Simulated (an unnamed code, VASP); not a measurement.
**Two plane-wave programs on NiO2**

The input INCAR:

```
ALGO = Fast
EDIFF = 1E-6
ENCUT = 520
GGA = PE
ISIF = 2
ISMEAR = 0
IVDW = 12
LASPH = True
LCHARG = True
LELF = True
LREAL = False
LVHAR = True
LWAVE = False
NBANDS = 18
NELM = 100
PREC = Accurate
SIGMA = 0.02
```

KPOINTS

```
k-points
0
Gamma
  12 12 6
```

File POSCAR:

```
NiO2
1.0
    2.4262372387     -1.4008819039     -0.0035909280
    2.4262372387      1.4008819039     -0.0035909280
   -1.6063808663      0.0000000000      4.2610075795
Ni O
1 2
Direct
    0.0000000000      0.0000000000      0.0000000000
    0.7401107747      0.7401107747      0.2209985279
    0.2598892253      0.2598892253      0.7790014721
```

Input for the unnamed code:

```yaml
crystal:
  lattice:
    - [2.4262372387, -1.4008819039, -0.003590928]
    - [2.4262372387, 1.4008819039, -0.003590928]
    - [-1.6063808663, 0.0, 4.2610075795]
  atoms:
    - { symbol: Ni, position: [0.0, 0.0, 0.0] }
    - { symbol: O, position: [0.7401107747, 0.7401107747, 0.2209985279] }
    - { symbol: O, position: [0.2598892253, 0.2598892253, 0.7790014721] }
basis:
  ecutwfc: 420
kpoints:
  mp_grid: { grid: [12, 12, 6] }
  band_path: { path: [VBM, CBM], npoints: 2 }
hamiltonian:
  xc: pbe
  dispersion: d3bj
scf:
  occupations: { method: gaussian, width: 0.02 }
output:
  forces: true
  stress: true
  eigenvalues: true
checkpoint:
  read: start.run
  write: ck
  compress: false
  write_wavefunctions: false
  write_every: 100000
```

Alike in both runs: task single point; functional PBE; dispersion D3(BJ); k mesh 12 × 12 × 6; occupations gaussian, width 0.02 eV; no spin polarisation.

```csv
,VASP,unnamed code
version,VASP 6.6.1,unnamed code
potentials or method,"VASP PAW PBE potentials, release 64 (Ni, O)","scalar-relativistic, plane waves, PAW"
plane-wave cutoff (eV),520,420
valence electrons in the cell,22,30
```

|  | VASP | unnamed code | unnamed code less VASP |
| --- | --- | --- | --- |
| gap on the k mesh at the Fermi level (eV) | 0.85 | 0.89 | +0.031 |
| least direct gap on the mesh (eV) | 1.04 | 1.07 | +0.031 |
| pressure (GPa) | 3.7 | 3.0 | -0.76 |
| largest component of the traceless stress (GPa) | 0.40 | 0.03 | -0.369 |
| rms of the force components (eV/Å) | 0.036 | 0.000 | -0.0358 |

Atom by atom the forces differ by 0.036 eV/Å (rms over components). The two sets of potentials don't hold the same shells in valence.

A k mesh can miss the band edges. PBE gaps usually lie below the measured ones, often by a third to a half. Spin polarisation is off, so any magnetic state and its effect on volume and gap are missing.

Time and hardware:

- unnamed code: 20 s of wall time on 1 thread (processor not recorded), started by `dft run input.yaml --threads 1 --pin off --max-ram 1331MiB --backend cpu --events-out ev --progress --plain --runs-dir out`.

Each time is that of a single run on a shared host, so it is rough. A time includes anything else that the run computed. The unnamed code was a development build.
